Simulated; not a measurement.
# CaP: Electrostatic potentials at the Ca nuclei

Cell: a computed structure from the Materials Project (it need not be an observed phase), atoms as given.

```cif
data_CaP
_symmetry_space_group_name_H-M 'P-62m'
_symmetry_Int_Tables_number 189
_cell_length_a 7.6536
_cell_length_b 7.6536
_cell_length_c 5.7215
_cell_angle_alpha 90.000
_cell_angle_beta 90.000
_cell_angle_gamma 120.000
loop_
_atom_site_label
_atom_site_type_symbol
_atom_site_symmetry_multiplicity
_atom_site_Wyckoff_symbol
_atom_site_fract_x
_atom_site_fract_y
_atom_site_fract_z
Ca1 Ca 3 g 0.0000 0.6426 0.5000
Ca4 Ca 3 f 0.0000 0.3082 0.0000
P7 P 4 h 0.6667 0.3333 0.2004
P11 P 2 e 0.0000 0.0000 0.6953
```

One atom of each set is listed.

Computed with an electronic-structure code: DFT, PBE, plane waves and PAW, scalar-relativistic, 420 eV cutoff, Γ-centred 5×5×6 k-points, Fermi–Dirac smearing 0.05 eV.

The potential at a nucleus is that of all electrons and the other nuclei. A higher potential binds the core electrons more strongly, so differences between sites of one element are the initial-state part of core-level shifts.

Question: Rank the Ca sites by the potential at the nucleus, lowest first, and give each against the lowest.
A. Ca4: 6 P at 2.89–2.93 Å
B. Ca1: 6 P at 2.95–3.00 Å

Answer: A (0.00 V), B (0.34 V).

Run time: the run behind this (12 atoms in its input) took 21 s of wall time on one thread of Intel Xeon 6975P-C (Granite Rapids). The command was `dft run input.yaml --threads 1 --pin off --max-ram 2560MiB --backend cpu --events-out ev --progress --plain --runs-dir out`. The host was shared with other jobs. The program was a development build.
